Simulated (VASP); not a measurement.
Write the native input for VASP 6.6.1 that does the following.

```
Task                   : relaxation of cell and atoms
Functional             : PBEsol
Potentials or basis    : VASP PAW PBE potentials, release 64 (Y_sv, S)
Cutoff                 : 520 eV
k mesh                 : 10 × 10 × 10
Occupations            : gaussian, width 0.02 eV
Spin                   : non-collinear spin, zero start, spin-orbit coupling
Starting moments       : [[0.0, 0.0, 0.0], [0.0, 0.0, 0.0]] μB
Further INCAR settings : ALGO = Fast; EDIFF = 1e-07; IBRION = 2; EDIFFG = -0.002; NSW = 80; ISIF = 3
```

The structure of YS lies in POSCAR:

```
YS                                      
1.0
    0.0000000000      2.7293928893      2.7293928893
    2.7293928893      0.0000000000      2.7293928893
    2.7293928893      2.7293928893      0.0000000000
  Y               S             
     1     1
Direct
     0.5000000000000000    0.5000000000000000    0.5000000000000000
     0.0000000000000000    0.0000000000000000    0.0000000000000000
```

These files were run (other wordings do the same):

INCAR

```
SYSTEM = YS
PREC = Accurate
ENCUT = 520
EDIFF = 1E-7
ISMEAR = 0
SIGMA = 0.02
LREAL = .False.
LASPH = .True.
NELM = 100
ALGO = Fast
ISIF = 3
LWAVE = .False.
LCHARG = .False.
MAGMOM = 0 0 0 0 0 0
LORBIT = 11
LSORBIT = .True.
GGA_COMPAT = .False.
LMAXMIX = 4
GGA = PS
IBRION = 2
NSW = 80
EDIFFG = -0.002
KPAR = 4
```

KPOINTS

```
regular mesh
0
Gamma
  10 10 10
  0 0 0
```

Potentials or basis: VASP PAW PBE potentials, release 64 (Y_sv, S).

Launch:

```console
$ cat potpaw_PBE.64/Y_sv/POTCAR potpaw_PBE.64/S/POTCAR > POTCAR
$ mpirun -np 4 vasp_ncl > vasp.out
```

Results of the run:

```yaml
Pressure_after_relaxing: 0.0 GPa
Net_moment: 0.00 μB per cell
Valence_electrons_inside_the_program's_atomic_spheres: Y 9.73; S 3.76
```

Caveat: the relaxation stopped at its first step, so nothing moved; the PAW data sets were made with another functional, which shifts forces and pressure a little.

Wall time 53 s on 4 MPI ranks on Intel(R) Xeon(R) 6975P-C (Granite Rapids), with other jobs on the host, peak memory 0.34 GiB a rank.
